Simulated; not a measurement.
## Point defect: N on a Te site in CdTe

Computed with an electronic-structure code, DFT LDA, scalar-relativistic, plane waves, PAW. Settings: 420 eV cutoff, 2×2×2 k-mesh, shifted by half a step, Gaussian smearing of 0.01 eV, collinear spin in charge 0 alone.

Host crystal, relaxed:

```yaml
crystal:
  lattice:
    - [0.00000, 3.20459, 3.20459]
    - [3.20459, 0.00000, 3.20459]
    - [3.20459, 3.20459, 0.00000]
  atoms:
    - { symbol: Cd, position: [0.00000, 0.00000, 0.00000] }
    - { symbol: Te, position: [0.75000, 0.75000, 0.75000] }
```

Supercell of 32 atoms, rows in host cell vectors: 1 -3 1; 1 1 1; -3 1 1. Atoms relax at the host's cell from a start displaced at random by 0.06 Å near the defect, so other minima may exist. The cell is small, so energies carry finite-size errors of tenths of an eV. The host's Kohn–Sham gap is 0.61 eV. Charged cells are corrected for image charges with the computed static dielectric tensor (mean 11.9) and aligned with the host's potential at far atoms (alignment terms reach 0.26 eV; the program doubts the alignment in some charges, where it is up to 0.26 eV). No band-filling term is added, and the Fermi level counts from the host's valence band top.

Spin-orbit coupling is left out, which matters for the bands and energies of heavy elements.

Defect: N on a Te site at (0.750, 0.750, 0.750) of the host cell.

Does the neutral defect carry a moment, and how do its surroundings relax?

It changes the cell's moment by 1.00 μB. The nearest neighbours before are 4 Cd at 2.77 Å; after relaxation the atoms near the site are 3 Cd at 2.16 Å, 1 Cd at 2.17 Å; the largest move is 0.62 Å.

Charges 0, -1 were computed. Which is stable where in the gap?

Among the charges computed the stable one is -1 at the valence band top and stays so across the gap. In charge 0 the extra carrier would gain by moving to a band edge of the host, so it isn't bound in the gap. In charge 0 the cell has partly filled bands: a level of the defect may be part filled, the carrier may sit in the host's bands, or levels may cross between the k points, so transitions that involve it are doubtful. Levels between neighbouring charges: (0/-1) -0.28 eV.

Cost: 3 runs of about 2.1 core-hours in all, on Intel Xeon Processor @ 2.70GHz (shared hosts).